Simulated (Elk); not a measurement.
**Bands of RbBr**

```yaml
crystal:
  lattice:
    - [4.12608, 0.00000, 0.00000]
    - [0.00000, 4.12608, 0.00000]
    - [0.00000, 0.00000, 4.12608]
  atoms:
    - { symbol: Rb, position: [0.00000, 0.00000, 0.00000] }
    - { symbol: Br, position: [0.50000, 0.50000, 0.50000] }
```

Atom numbers follow the list: Rb1, Br2.

The cell is the one relaxed in the Materials Project (mp-23303), not relaxed further here; entries there can be hypothetical.

Computed with Elk 11.2.3 with local patches, DFT, PBE, all-electron APW+lo, Dirac cores, scalar-relativistic bands.

Settings: a Γ-centred 6×6×6 k mesh, Fermi–Dirac smearing of 0.0272 eV, R·Kmax = 8 on the mean sphere radius, lmax = 10, no spin polarisation; local orbitals for empty d or f shells were added to the species files; no run of a second program bears this one out, and levels, gaps and moments can depend on Elk's basis and start.

Points in fractions of the reciprocal vectors of this cell: Γ (0, 0, 0), X (0, 0.5, 0), M (0.5, 0.5, 0), R (0.5, 0.5, 0.5). The path joins them by straight lines in the order Γ–X–M–Γ–R–X–R–M; legs that retrace an earlier one aren't tabulated. Energies are in eV from the top of the valence band.

(1) List the levels at X between -14 and 8 eV.

(2) List the levels at Γ between -14 and 8 eV.

(3) List the levels at M between -14 and 8 eV.

(4) What is the band gap?

(5) What is the character of the state at the top of the valence band on the path?

(6) What is the character of the state at the bottom of the conduction band on the path?

Results:

(1) -12.62, -9.20, -9.02 (×2), -1.71, -0.23 (×2), 6.91, 7.12, 7.66.

(2) -12.62, -9.07 (×3), -0.15 (×3), 4.10, 5.60 (×2).

(3) -12.43, -9.38 (×2), -8.99, -1.05 (×2), 0.00, 5.33, 6.24, 7.99 (×2).

(4) 4.10 eV, indirect from M (0.5, 0.5, 0) to Γ.

(5) Br p 73 % inside the spheres, with 27 % between them (or in higher l).

(6) Rb s 11 %, Br s 10 % inside the spheres, with 79 % between them (or in higher l).

Time and hardware: the Elk run behind this (2 atoms in its input) needed 65 s of wall time on one thread of Arm Neoverse V1. Launch command: `OMP_NUM_THREADS=1 elk`. The host was shared with other jobs, which can slow a run.
